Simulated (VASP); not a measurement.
**YCu in VASP: convergence with empty bands**

Input of the first run (empty bands 1); the others differ in this setting and in those tied to it:

INCAR

```
PREC = Accurate
ENCUT = 520
EDIFF = 1E-6
ISMEAR = 1
SIGMA = 0.1
LREAL = F
LASPH = T
NELM = 100
ALGO = Normal
ISIF = 2
LWAVE = F
LCHARG = F
NBANDS = 12
```

File KPOINTS:

```
regular mesh
0
Gamma
  6 6 6
```

The input POSCAR:

```
YCu
1.0
    3.4581153900      0.0000000000      0.0000000000
    0.0000000000      3.4581153900      0.0000000000
    0.0000000000      0.0000000000      3.4581153900
Y Cu
1 1
Direct
    0.0027530000     -0.0006180000     -0.0010940000
    0.5058040000      0.4948090000      0.5062200000
```

Potentials or basis: VASP PAW LDA potentials, release 64 (Y_sv, Cu).

Launch:

```bash
$ cat potpaw_LDA.64/Y_sv/POTCAR potpaw_LDA.64/Cu/POTCAR > POTCAR
$ mpirun -np 1 vasp_std > vasp.out
```

The cell isn't the ideal one: atoms moved at random, drawn with an rms of 0.02 Å.

The cell comes from a database or a generator and needn't be the stable form of this composition.

Hardware: 1 thread of Intel(R) Xeon(R) 6975P-C (Granite Rapids), with other jobs on the host.

**Question.** The values tried are 1, 2, 3, 4, 6, 10, 16, loosest first. From which on does the pressure stay within 0.1 GPa of the tightest run that finished?

**Answer.** From 6 on.

| empty bands | energy less the tightest run, at zero smearing (meV/atom) | pressure (GPa) | SCF cycles | CPU time (s) | peak memory (GiB) |
| --- | --- | --- | --- | --- | --- |
| 1 | 0.00 | -4.76 | 18 | 33 | 0.21 |
| 2 | 0.00 | -4.70 | 16 | 29 | 0.22 |
| 3 | 0.00 | -4.72 | 18 | 35 | 0.22 |
| 4 | 0.00 | -4.68 | 17 | 34 | 0.21 |
| 6 | 0.00 | -4.58 | 17 | 39 | 0.22 |
| 10 | 0.00 | -4.51 | 15 | 40 | 0.23 |
| 16 | 0.00 | -4.52 | 15 | 51 | 0.25 |

Against the tightest run, the energy stays within 1 meV/atom from 1 on. The tightest run that finished is the yardstick and may itself not be fully converged.
